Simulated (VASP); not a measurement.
A run of VASP 6.6.1:

File INCAR:

```
PREC     = Accurate       # precision mode
ENCUT    = 520            # plane-wave cutoff, eV
EDIFF    = 1E-8           # SCF threshold, eV
ISMEAR   = -1             # smearing method
SIGMA    = 0.02           # smearing width, eV
LREAL    = F              # projectors in reciprocal space
LASPH    = T              # aspherical terms in the spheres
NELM     = 100            # most SCF steps
ALGO     = Normal         # electronic algorithm
ISIF     = 2              # what is computed and relaxed
LWAVE    = F              # write WAVECAR
LCHARG   = F              # write CHGCAR
GGA      = PE             # functional
LEFG     = T            
NBANDS   = 26             # bands
```

The input KPOINTS:

```
regular mesh
0
Gamma
  8 8 3
```

The input POSCAR:

```
LaI
1.0
    3.9292012919      0.0000000000      0.0000000000
   -1.9646006459      3.4027881353      0.0000000000
    0.0000000000      0.0000000000      9.7120000000
La I
2 2
Direct
    0.0000000000      0.0000000000      0.0000000000
    0.0000000000      0.0000000000      0.5000000000
    0.3333333333      0.6666666667      0.2500000000
    0.6666666667      0.3333333333      0.7500000000
```

Potentials or basis: VASP PAW PBE potentials, release 64 (La, I).

Launch:

```bash
$ cat potpaw_PBE.64/La/POTCAR potpaw_PBE.64/I/POTCAR > POTCAR
$ mpirun -np 1 vasp_std > vasp.out
```

Hardware: 1 thread of Intel(R) Xeon(R) 6975P-C (Granite Rapids), on a shared host.

Task: Estimate the wall time of this run.

Result: Wall time 41 s on 1 thread of Intel(R) Xeon(R) 6975P-C (Granite Rapids), with other jobs on the host, peak memory 0.28 GiB. Counts: scf iterations 15, k points 20.
